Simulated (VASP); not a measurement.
MgPd:

```
Pd Mg
1.0
     3.16000    0.00000    0.00000
     0.00000    3.16000    0.00000
     0.00000    0.00000    3.16000
Pd Mg
1 1
Direct
  0.50000 0.50000 0.50000
  0.00000 0.00000 0.00000
```

| Item | Value |
| --- | --- |
| Program | VASP 6.6.1 |
| Task | single point |
| Functional | PBE |
| Potentials or basis | VASP PAW PBE potentials, release 64 (Pd, Mg) |
| Cutoff | 520 eV |
| k mesh | 8 × 8 × 8 |
| Occupations | fermi-dirac, width 0.05 eV |
| Spin | no spin polarisation |

On this cell: pressure 2.6 GPa; largest force zero by symmetry; band gap on the k mesh none (metal or under the smearing width).

The same run follows on a disturbed copy (atoms moved at random, drawn with an rms of 0.05 Å):

```
Pd Mg
1.0
     3.16000    0.00000    0.00000
     0.00000    3.16000    0.00000
     0.00000    0.00000    3.16000
Pd Mg
1 1
Direct
  0.49653 0.50663 0.49912
  0.98707 0.00356 0.00154
```

Task: What does the disturbed cell give?

Result: The energy (extrapolated to zero smearing) moves by +1.1 meV/atom; pressure 2.6 GPa; largest force 0.142 eV/Å; band gap on the k mesh none (metal or under the smearing width).

Forces in eV/Å, atoms in the order of the input:
```
Pd  -0.131 -0.043  0.034
Mg   0.131  0.043 -0.034
```

Of two timed runs behind this (PBE single point; inputs of 2 atoms), the shorter needed 6.3 s of wall time and the longer 28 s, on one MPI rank of Intel Xeon Platinum 8559C (Emerald Rapids). Launch command: `mpirun -np 1 vasp_std > vasp.out`. The hosts were shared with other jobs.
